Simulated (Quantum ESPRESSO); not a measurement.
# AlNi (Pm-3m) in Quantum ESPRESSO: further runs, part 2 of 2

Quantum ESPRESSO 7.5. Earlier steps stand in the parts before.

## (3) Band structure, PBE, collinear spin, ferromagnetic start

File pw.in:

```
&CONTROL
  calculation = 'scf'
  prefix = 'pwscf'
  outdir = './tmp'
  pseudo_dir = './pseudo'
  tprnfor = .true.
  tstress = .true.
  disk_io = 'low'
/
&SYSTEM
  ibrav = 0
  A = 2.881
  nat = 2
  ntyp = 2
  ecutwfc = 98
  nbnd = 20
  occupations = 'smearing'
  smearing = 'fd'
  degauss = 0.00367493
  nspin = 2
  starting_magnetization(1) = 0.0556
  starting_magnetization(2) = 0
/
&ELECTRONS
  conv_thr = 4d-10
  electron_maxstep = 120
  mixing_beta = 0.3
/
ATOMIC_SPECIES
Ni    58.6934 Ni.upf
Al    26.9815 Al.upf
CELL_PARAMETERS alat
   1.0000000000    0.0000000000    0.0000000000
   0.0000000000    1.0000000000    0.0000000000
   0.0000000000    0.0000000000    1.0000000000
ATOMIC_POSITIONS alat
Ni     0.5000000000    0.5000000000    0.5000000000
Al     0.0000000000    0.0000000000    0.0000000000
K_POINTS automatic
9 9 9 0 0 0
```

File bands.in:

```
&CONTROL
  calculation = 'bands'
  prefix = 'pwscf'
  outdir = './tmp'
  pseudo_dir = './pseudo'
  disk_io = 'low'
  verbosity = 'high'
/
&SYSTEM
  ibrav = 0
  A = 2.881
  nat = 2
  ntyp = 2
  ecutwfc = 98
  nbnd = 20
  occupations = 'smearing'
  smearing = 'fd'
  degauss = 0.00367493
  nspin = 2
  starting_magnetization(1) = 0.0556
  starting_magnetization(2) = 0
/
&ELECTRONS
  conv_thr = 1d-08
  electron_maxstep = 120
  mixing_beta = 0.3
  diago_full_acc = .true.
/
ATOMIC_SPECIES
Ni    58.6934 Ni.upf
Al    26.9815 Al.upf
CELL_PARAMETERS alat
   1.0000000000    0.0000000000    0.0000000000
   0.0000000000    1.0000000000    0.0000000000
   0.0000000000    0.0000000000    1.0000000000
ATOMIC_POSITIONS alat
Ni     0.5000000000    0.5000000000    0.5000000000
Al     0.0000000000    0.0000000000    0.0000000000
K_POINTS crystal
60
 0.0000000000  0.0000000000  0.0000000000 1
 0.0000000000  0.0714285714  0.0000000000 1
 0.0000000000  0.1428571429  0.0000000000 1
 0.0000000000  0.2142857143  0.0000000000 1
 0.0000000000  0.2857142857  0.0000000000 1
 0.0000000000  0.3571428571  0.0000000000 1
 0.0000000000  0.4285714286  0.0000000000 1
 0.0000000000  0.5000000000  0.0000000000 1
 0.0714285714  0.5000000000  0.0000000000 1
 0.1428571429  0.5000000000  0.0000000000 1
 0.2142857143  0.5000000000  0.0000000000 1
 0.2857142857  0.5000000000  0.0000000000 1
 0.3571428571  0.5000000000  0.0000000000 1
 0.4285714286  0.5000000000  0.0000000000 1
 0.5000000000  0.5000000000  0.0000000000 1
 0.4545454545  0.4545454545  0.0000000000 1
 0.4090909091  0.4090909091  0.0000000000 1
 0.3636363636  0.3636363636  0.0000000000 1
 0.3181818182  0.3181818182  0.0000000000 1
 0.2727272727  0.2727272727  0.0000000000 1
 0.2272727273  0.2272727273  0.0000000000 1
 0.1818181818  0.1818181818  0.0000000000 1
 0.1363636364  0.1363636364  0.0000000000 1
 0.0909090909  0.0909090909  0.0000000000 1
 0.0454545455  0.0454545455  0.0000000000 1
 0.0000000000  0.0000000000  0.0000000000 1
 0.0357142857  0.0357142857  0.0357142857 1
 0.0714285714  0.0714285714  0.0714285714 1
 0.1071428571  0.1071428571  0.1071428571 1
 0.1428571429  0.1428571429  0.1428571429 1
 0.1785714286  0.1785714286  0.1785714286 1
 0.2142857143  0.2142857143  0.2142857143 1
 0.2500000000  0.2500000000  0.2500000000 1
 0.2857142857  0.2857142857  0.2857142857 1
 0.3214285714  0.3214285714  0.3214285714 1
 0.3571428571  0.3571428571  0.3571428571 1
 0.3928571429  0.3928571429  0.3928571429 1
 0.4285714286  0.4285714286  0.4285714286 1
 0.4642857143  0.4642857143  0.4642857143 1
 0.5000000000  0.5000000000  0.5000000000 1
 0.4545454545  0.5000000000  0.4545454545 1
 0.4090909091  0.5000000000  0.4090909091 1
 0.3636363636  0.5000000000  0.3636363636 1
 0.3181818182  0.5000000000  0.3181818182 1
 0.2727272727  0.5000000000  0.2727272727 1
 0.2272727273  0.5000000000  0.2272727273 1
 0.1818181818  0.5000000000  0.1818181818 1
 0.1363636364  0.5000000000  0.1363636364 1
 0.0909090909  0.5000000000  0.0909090909 1
 0.0454545455  0.5000000000  0.0454545455 1
 0.0000000000  0.5000000000  0.0000000000 1
 0.5000000000  0.5000000000  0.0000000000 1
 0.5000000000  0.5000000000  0.0625000000 1
 0.5000000000  0.5000000000  0.1250000000 1
 0.5000000000  0.5000000000  0.1875000000 1
 0.5000000000  0.5000000000  0.2500000000 1
 0.5000000000  0.5000000000  0.3125000000 1
 0.5000000000  0.5000000000  0.3750000000 1
 0.5000000000  0.5000000000  0.4375000000 1
 0.5000000000  0.5000000000  0.5000000000 1
```

Potentials or basis: PseudoDojo 0.4.1 SR PBE standard.

The run is started by

```console
$ OMP_NUM_THREADS=1 pw.x -in pw.in > pw.out
$ OMP_NUM_THREADS=1 pw.x -in bands.in > bands.out
```

pw.out:

```text
This program is part of the open-source Quantum ESPRESSO suite
     for quantum simulation of materials; please cite
[... 9 lines left out ...]
     --------------------
     sticks:   dense  smooth     PW     G-vecs:    dense   smooth      PW
     Sum         933     933    277                21247    21247    3407

     Using Slab Decomposition

     bravais-lattice index     =            0
     lattice parameter (alat)  =       5.4443  a.u.
     unit-cell volume          =     161.3713 (a.u.)^3
     number of atoms/cell      =            2
     number of atomic types    =            2
     number of electrons       =        21.00
     number of Kohn-Sham states=           20
     kinetic-energy cutoff     =      98.0000  Ry
     charge density cutoff     =     392.0000  Ry
     scf convergence threshold =      4.0E-10
     mixing beta               =       0.3000
     number of iterations used =            8  plain     mixing
     Exchange-correlation= PBE
                           (   1   4   3   4   0   0   0)

     celldm(1)=   5.444301  celldm(2)=   0.000000  celldm(3)=   0.000000
     celldm(4)=   0.000000  celldm(5)=   0.000000  celldm(6)=   0.000000

     crystal axes: (cart. coord. in units of alat)
               a(1) = (   1.000000   0.000000   0.000000 )
               a(2) = (   0.000000   1.000000   0.000000 )
               a(3) = (   0.000000   0.000000   1.000000 )

     reciprocal axes: (cart. coord. in units 2 pi/alat)
               b(1) = (  1.000000  0.000000  0.000000 )
               b(2) = (  0.000000  1.000000  0.000000 )
               b(3) = (  0.000000  0.000000  1.000000 )

     PseudoPot. # 1 for Ni read from file:
[... 221 lines left out ...]
     Magnetic moment per site  (integrated on atomic sphere of radius R)
     atom   1 (R=0.357)  charge= 16.8234  magn=  0.0000
     atom   2 (R=0.357)  charge=  1.2402  magn=  0.0000

     End of self-consistent calculation

 ------ SPIN UP ------------

          k = 0.0000 0.0000 0.0000 (  2601 PWs)   bands (ev):

   -89.2105 -49.5874 -49.5874 -49.5874   3.0018  10.9187  10.9187  12.6135
    12.6135  12.6135  19.6408  19.6408  19.6408  22.2754  22.2754  27.8664
    35.0078  35.0078  35.0078  37.4794
[... 201 lines left out ...]
   -89.2064 -49.6054 -49.6054 -49.6054   9.8813  10.1175  10.1175  13.0300
    13.0300  14.8897  16.1060  16.1060  17.7498  19.0017  19.0017  19.8804
    22.6410  40.5697  40.5697  44.3252

 ------ SPIN DOWN ----------

          k = 0.0000 0.0000 0.0000 (  2601 PWs)   bands (ev):

   -89.2104 -49.5874 -49.5874 -49.5874   3.0019  10.9187  10.9187  12.6135
    12.6135  12.6135  19.6409  19.6409  19.6409  22.2755  22.2755  27.8665
    35.0080  35.0080  35.0080  37.4795
[... 201 lines left out ...]
   -89.2064 -49.6054 -49.6054 -49.6054   9.8814  10.1176  10.1176  13.0301
    13.0301  14.8897  16.1060  16.1060  17.7499  19.0018  19.0018  19.8806
    22.6411  40.5698  40.5698  44.3252

     the Fermi energy is    14.1593 ev

!    total energy              =    -340.31215657 Ry
     estimated scf accuracy    <          2.6E-10 Ry
     smearing contrib. (-TS)   =      -0.00048764 Ry
     internal energy E=F+TS    =    -340.31166893 Ry

     The total energy is F=E-TS. E is the sum of the following terms:
     one-electron contribution =    -233.65406011 Ry
     hartree contribution      =     127.97937811 Ry
     xc contribution           =     -45.18582468 Ry
     ewald contribution        =    -189.45116224 Ry

     total magnetization       =     0.00 Bohr mag/cell
     absolute magnetization    =     0.00 Bohr mag/cell

     convergence has been achieved in  13 iterations

     Forces acting on atoms (cartesian axes, Ry/au):

     atom    1 type  1   force =     0.00000000    0.00000000    0.00000000
     atom    2 type  2   force =     0.00000000    0.00000000    0.00000000

     Total force =     0.000000     Total SCF correction =     0.000000

     Computing stress (Cartesian axis) and pressure

          total   stress  (Ry/bohr**3)                   (kbar)     P=       18.18
   0.00012361   0.00000000   0.00000000           18.18        0.00        0.00
   0.00000000   0.00012361   0.00000000            0.00       18.18        0.00
   0.00000000   0.00000000   0.00012361            0.00        0.00       18.18

=------------------------------------------------------------------------------=
   JOB DONE.
=------------------------------------------------------------------------------=
```

bands.out:

```text
This program is part of the open-source Quantum ESPRESSO suite
     for quantum simulation of materials; please cite
         "P. Giannozzi et al., J. Phys.:Condens. Matter 21 395502 (2009);
         "P. Giannozzi et al., J. Phys.:Condens. Matter 29 465901 (2017);
         "P. Giannozzi et al., J. Chem. Phys. 152 154105 (2020);
     in publications or presentations arising from this work. More details at
[... 1669 lines left out ...]
   -89.2064 -49.6060 -49.6060 -49.6060  10.0482  10.0482  10.0482  13.1696
    13.1696  16.1423  16.1423  16.1423  17.8417  18.6010  18.6010  18.6010
    21.8322  41.3467  41.3467  45.2914

=------------------------------------------------------------------------------=
   JOB DONE.
=------------------------------------------------------------------------------=
```

Wall time 86 s (1 thread of Arm Neoverse V2, shared host); peak memory 0.13 GiB.

Results:

| Property | Result |
| --- | --- |
| Free energy | -4630.1828 eV |
| Pressure | 1.8 GPa |
| Band gap on the k mesh | none (metal or under the smearing width) |
| Net moment | 0.00 μB per cell |
| Absolute moment | 0.00 μB per cell |
| Valence electrons inside the program's atomic spheres | Ni 16.82; Al 1.24 |

Levels at the corners of the path, in eV from the Fermi level:
Spin up:
```
point  band 6  band 7  band 8  band 9  band 10  band 11  band 12  band 13  band 14  band 15
    Γ   -3.24   -3.24   -1.55   -1.55    -1.55     5.48     5.48     5.48     8.12     8.12
    X   -6.80   -2.76   -2.25   -2.25    -1.46    -0.65     8.27    10.00    10.00    10.86
    M   -3.38   -2.91   -2.91   -2.08    -2.08    -1.02     1.47     2.47    12.24    15.10
    Γ   -3.24   -3.24   -1.55   -1.55    -1.55     5.48     5.48     5.48     8.12     8.12
    R   -4.11   -4.11   -0.99   -0.99     1.98     1.98     1.98     3.68     4.44     4.44
    X   -6.80   -2.76   -2.25   -2.25    -1.46    -0.65     8.27    10.00    10.00    10.86
    M   -3.38   -2.91   -2.91   -2.08    -2.08    -1.02     1.47     2.47    12.24    15.10
    R   -4.11   -4.11   -0.99   -0.99     1.98     1.98     1.98     3.68     4.44     4.44
```
Spin down:
| point | band 6 | band 7 | band 8 | band 9 | band 10 | band 11 | band 12 | band 13 | band 14 | band 15 |
| --- | --- | --- | --- | --- | --- | --- | --- | --- | --- | --- |
| Γ | -3.24 | -3.24 | -1.55 | -1.55 | -1.55 | 5.48 | 5.48 | 5.48 | 8.12 | 8.12 |
| X | -6.80 | -2.76 | -2.25 | -2.25 | -1.46 | -0.65 | 8.27 | 10.00 | 10.00 | 10.86 |
| M | -3.38 | -2.91 | -2.91 | -2.08 | -2.08 | -1.02 | 1.47 | 2.47 | 12.24 | 15.10 |
| Γ | -3.24 | -3.24 | -1.55 | -1.55 | -1.55 | 5.48 | 5.48 | 5.48 | 8.12 | 8.12 |
| R | -4.11 | -4.11 | -0.99 | -0.99 | 1.98 | 1.98 | 1.98 | 3.68 | 4.44 | 4.44 |
| X | -6.80 | -2.76 | -2.25 | -2.25 | -1.46 | -0.65 | 8.27 | 10.00 | 10.00 | 10.86 |
| M | -3.38 | -2.91 | -2.91 | -2.08 | -2.08 | -1.02 | 1.47 | 2.47 | 12.24 | 15.10 |
| R | -4.11 | -4.11 | -0.99 | -0.99 | 1.98 | 1.98 | 1.98 | 3.68 | 4.44 | 4.44 |
